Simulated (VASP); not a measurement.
PrAs under changes of volume

One of the cells (27.499 Å³/atom); the others are scaled copies at fixed shape and fractional positions:

```
CELL_PARAMETERS angstrom
0.00000 3.01836 3.01836
3.01836 0.00000 3.01836
3.01836 3.01836 0.00000
ATOMIC_POSITIONS crystal
Pr 0.00000 0.00000 0.00000
As 0.50000 0.50000 0.50000
```

| Item | Value |
| --- | --- |
| Program | VASP 6.6.1 |
| Functional | PBE |
| Potentials or basis | VASP PAW PBE potentials, release 64 (Pr, As) |
| Cutoff | 520 eV |
| k mesh | 8 × 8 × 8 |
| Occupations | fermi-dirac, width 0.05 eV |
| Spin | collinear spin, ferromagnetic start |
| Starting moments | [2.0, 0.0] μB |

```tsv
volume (Å³/atom)	energy over the lowest point (meV/atom)	pressure (GPa)	moment (μB per cell)
25.342	26.24	5.6	1.96
25.881	25.79	4.1	1.96
26.420	0.00	2.5	1.97
27.499	?	?	?
28.038	116.08	-2.2	1.99
28.577	125.79	-3.2	1.99
```

**Question.** What does the run at 27.499 Å³/atom give?

**Answer.** Energy over the lowest point 6.49 meV/atom; pressure 0.0 GPa; moment 1.98 μB per cell.

The energies don't lie on one smooth curve, so no fit is given. The run at 28.038 Å³/atom lies farthest off, from a change of basis, grid or state.

Energies are extrapolated to zero smearing.

Caveats: the magnetic or orbital state may not be the lowest; without U or exact exchange the f levels are misplaced, which can close gaps and shift moments and volumes.

Timing: 6 timed runs behind this (PBE equation of state; inputs of 2 atoms) needed 70 s to 2.6 min of wall time each (median 94 s), on one MPI rank of AMD EPYC 9R45 (Zen 5). Launch command: `mpirun -np 1 vasp_std > vasp.out`. The hosts were shared with other jobs.
